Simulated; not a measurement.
ZrPbO$_{3}$: a vibration from a frozen displacement

All numbers below come from DFT PBEsol, scalar-relativistic, plane waves, PAW. Settings: plane waves to 420 eV, k-mesh 6×6×6 (Γ-centred), Gaussian smearing 0.05 eV. Spin–orbit coupling is left out, which matters for the heavy elements here. No spin polarisation. Energies are free energies at this smearing, counted from the undisturbed cell; pressure is positive in compression.

The undisturbed cell (relaxed at this level; it needn't be the usual structure):

```yaml
crystal:
  lattice:
    - [4.11598, 0.00000, 0.00000]
    - [0.00000, 2.93047, 2.99744]
    - [0.00000, -2.93047, 2.99744]
  atoms:
    - { symbol: Zr, position: [0.50000, 0.49226, 0.49226] }
    - { symbol: Pb, position: [0.00000, 0.04978, 0.04978] }
    - { symbol: O, position: [0.50000, 0.43817, 0.97068] }
    - { symbol: O, position: [0.50000, 0.97068, 0.43817] }
    - { symbol: O, position: [0.00000, 0.44211, 0.44211] }
```

Atom 5 (O) is moved by x along the Cartesian unit vector (0.707, -0.707, 0.000); the cell and all other atoms stay fixed. The cell's volume is 72.31 Å³; the moved atoms weigh 15.999 u together and the others 330.422 u. Some rows repeat others by symmetry and weren't run.

| x (Å) | ΔE (meV/cell) | total force on the moved atoms along the move (eV/Å) | pressure (GPa) |
| --- | --- | --- | --- |
| -0.6000 | 1780.25 | 6.4707 | 11.9725 |
| -0.5000 | 1198.32 | 5.1743 | 8.4466 |
| -0.4000 | 743.16 | 3.9437 | 5.4705 |
| -0.3000 | 406.15 | 2.8155 | 3.1031 |
| -0.2000 | 176.36 | 1.7981 | 1.3868 |
| -0.1000 | 43.43 | 0.8730 | 0.3482 |
| 0.0000 | 0.00 | 0.0000 | 0.0007 |
| 0.1000 | 43.43 | -0.8730 | 0.3482 |
| 0.2000 | 176.36 | -1.7981 | 1.3868 |
| 0.3000 | 406.15 | -2.8155 | 3.1031 |
| 0.4000 | 743.16 | -3.9437 | 5.4705 |
| 0.5000 | 1198.32 | -5.1743 | 8.4466 |
| 0.6000 | 1780.25 | -6.4707 | 11.9725 |

Problem. What frequency belongs to this motion?

Solution. The force constant is k = −dF/dx = 8.730 eV/Å², from the parabola through x = -0.1000, 0 and 0.1000. In every cell the moved atoms swing against the rest, so the mass is μ = m₁m₂/(m₁ + m₂) = 15.260 u, and ν̃ = 521.5 cm⁻¹ × √(|k|/μ) = 394 cm⁻¹. The pattern needn't be a normal mode: ν̃² is then a weighted mean of the squared nonzero frequencies at the zone centre of this cell, taken without macroscopic field, so it lies between the lowest and the highest of them.

Problem. How far does the harmonic law reach?

Solution. At x = -0.600 Å, kx²/2 = 1571.39 meV against the computed 1780.25 meV (+13.3 %): the well stiffens in this direction at large amplitude.

Problem. The pressure changes with x². What does that say about the frequency under compression?

Solution. With E = k(V)x²/2, k ∝ V^(−2γ) and x scaling with the cell as V^(1/3), P − P0 = −∂E/∂V = (2γ − 2/3) ΔE/V. At x = 0.2000 Å, V(P − P0) = 72.31 × 1.38610 / 160.2 eV = 625.57 meV and ΔE = 176.36 meV, so γ = 1/3 + V(P − P0)/(2ΔE) = 2.11. This is the Grüneisen parameter of the motion under uniform scaling of the cell: shrinking the cell evenly by 1 % in volume raises the frequency by about 2.11 %.

Cost: 7 runs of about 2.2 core-minutes in all, on Arm Neoverse V2 (shared hosts).